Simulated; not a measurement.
Input and command of a calculation (plane waves; scalar-relativistic PAW potentials unless the input names others):

```yaml
crystal:
  lattice:
    - [11.0967523774, 0.0, 0.0]
    - [0.0, 4.0242523306, 0.0]
    - [0.0, 0.0, 4.2315428581]
  atoms:
    - { symbol: Sn, position: [0.1185767382, 0.25, 0.1101694999] }
    - { symbol: Sn, position: [0.3814232618, 0.75, 0.6101694999] }
    - { symbol: Sn, position: [0.6185767382, 0.25, 0.3898305001] }
    - { symbol: Sn, position: [0.8814232618, 0.75, 0.8898305001] }
    - { symbol: S, position: [0.8533462424, 0.25, 0.4747534667] }
    - { symbol: S, position: [0.6466537576, 0.75, 0.9747534667] }
    - { symbol: S, position: [0.3533462424, 0.25, 0.0252465333] }
    - { symbol: S, position: [0.1466537576, 0.75, 0.5252465333] }
basis:
  ecutwfc: "120 eV"
kpoints:
  mp_grid: { grid: [4, 8, 6] }
hamiltonian:
  xc: pbesol
scf:
  occupations: { method: gaussian, width: 0.05 }
  max_iter: 80
output:
  forces: true
  eigenvalues: true
  stress: true
```

```bash
dft run input.yaml --threads 2 --pin off --max-ram 5120MiB --backend cpu --events-out ev --progress --plain --runs-dir out
```

Abridged log:
```
Basis set: ecut = 120 eV, 571 PW (Γ), exchange–correlation on 80×30×32 points (8 copies of the dense FFT grid, shifted against one another)
Bands: 48, of which v1, the nominal top of the filled ones, is band 40 counted from 1 (39 counted from 0)
Symmetry: 8 space group operations
k-points: 60 of 192
SCF iter   1: F=—  HF=-26973.121539 eV  |F-HF|=—  |Δ(HF+E_count)|=         —  Δρ=3.94e-1  dr2=1.89e2  ethr=1.77e-3  ⟨swp⟩=6.4  Hψ=10662  notcnv=0  defer=2
SCF iter   2: F=—  HF=-26866.790049 eV  |F-HF|=—  |Δ(HF+E_count)|=    1.06e2  Δρ=1.82e-1  dr2=3.66e1  ethr=1.77e-3  ⟨swp⟩=4.0  Hψ=9060  notcnv=0  defer=180
SCF iter   3: F=—  HF=-26843.478317 eV  |F-HF|=—  |Δ(HF+E_count)|=    2.33e1  Δρ=2.77e-2  dr2=2.88e0  ethr=1.77e-3  ⟨swp⟩=4.7  Hψ=7972  notcnv=0  defer=180
SCF iter   4: F=—  HF=-26842.859955 eV  |F-HF|=—  |Δ(HF+E_count)|=   6.18e-1  Δρ=9.35e-3  dr2=2.50e-1  ethr=1.77e-3  ⟨swp⟩=3.1  Hψ=4977  notcnv=0  defer=180
SCF iter   5: F=—  HF=-26842.750802 eV  |F-HF|=—  |Δ(HF+E_count)|=   1.09e-1  Δρ=1.87e-3  dr2=8.05e-3  ethr=3.12e-4  ⟨swp⟩=3.7  Hψ=5379  notcnv=0  defer=180
SCF iter   6: F=—  HF=-26842.747787 eV  |F-HF|=—  |Δ(HF+E_count)|=   3.02e-3  Δρ=3.45e-4  dr2=4.33e-4  ethr=1.01e-5  ⟨swp⟩=2.7  Hψ=4540  notcnv=0  defer=120
automatic band count: iteration 6 solves 47 bands in place of 48: the levels show a gap, and the empty bands left out lie too high to hold charge; the band table lists the bands solved (type scf.n_extra_bands for more)
SCF iter   7: F=—  HF=-26842.747679 eV  |F-HF|=—  |Δ(HF+E_count)|=   1.08e-4  Δρ=7.73e-5  dr2=1.39e-5  ethr=5.41e-7  ⟨swp⟩=2.0  Hψ=3716  notcnv=0  defer=120
SCF iter   8: F=—  HF=-26842.753469 eV  |F-HF|=—  |Δ(HF+E_count)|=   5.79e-3  Δρ=6.53e-5  dr2=9.30e-6  ethr=1.74e-8  ⟨swp⟩=2.7  Hψ=5299  notcnv=0  defer=120
SCF iter   9: F=—  HF=-26842.753467 eV  |F-HF|=—  |Δ(HF+E_count)|=   1.64e-6  Δρ=2.99e-5  dr2=2.43e-6  ethr=1.16e-8  ⟨swp⟩=1.0  Hψ=2700  notcnv=0  defer=120
SCF iter  10: F=-26842.753466 eV  HF=-26842.753466 eV  |F-HF|=4.97e-9  |Δ(HF+E_count)|=   5.16e-7  Δρ=1.91e-6  dr2=8.10e-9  ethr=1.25e-10  ⟨swp⟩=8.9  Hψ=13263  notcnv=0
SCF 1 converged in 10 iterations: F = -26842.753466 eV  dr2 = 8.10e-9
SCF converged after 10 iterations
Free energy (F): -26842.753466 eV
Harris-Foulkes:  -26842.753466 eV  (|F-HF|=4.97e-9)
Internal energy: -26842.753466 eV  (E = F + TS)
E sigma→0 (E₀):  -26842.753466 eV
Fermi energy:    8.225001 eV
--- Forces (eV/Å), atoms counted from 1 ---
  atom   1  Sn     1.47283534     0.00000000     0.07402632
  atom   2  Sn    -1.47283534     0.00000000     0.07402632
  atom   3  Sn     1.47283534     0.00000000    -0.07402632
  atom   4  Sn    -1.47283534     0.00000000    -0.07402632
  atom   5  S      0.31067637     0.00000000    -0.65631987
  atom   6  S     -0.31067637     0.00000000    -0.65631987
  atom   7  S      0.31067637     0.00000000     0.65631987
  atom   8  S     -0.31067637     0.00000000     0.65631987
--- Stress (GPa, compression-positive) ---
       -4.205507       0.000000       0.000000
        0.000000      -6.670464       0.000000
        0.000000       0.000000     -18.529227
  P = ⅓ Tr σ = -9.8017 GPa (-98.017 kbar)
```

Problem. What should be changed?

Solution. The fault is a cutoff far too low (basis.ecutwfc: 420 → "120 eV", the first being the value of the sound run). Setting it back cures it. The log, from which this was withheld above, says: «Warning: basis.ecutwfc = 120 eV is below the records' recommended 420 eV, and the density's cutoff is lower with it unless basis.ecutrho_ratio is high enough to keep the records' density cutoff: compare with a run at a higher cutoff» The run converged all the same, with an energy at zero smearing 62.5 eV/atom above the reference's, pressure -9.80 GPa, largest force 1.475 eV/Å, gap on the mesh 0.87 eV, so convergence alone doesn't show that an input is right. A reference run from the same start on usual settings converged with pressure -0.62 GPa, largest force 0.042 eV/Å, gap on the mesh 0.86 eV.

It took 1.8 s on 2 threads of AMD EPYC 9R45 96-Core Processor (Zen 5), with other jobs on the host, peak memory 0.41 GiB.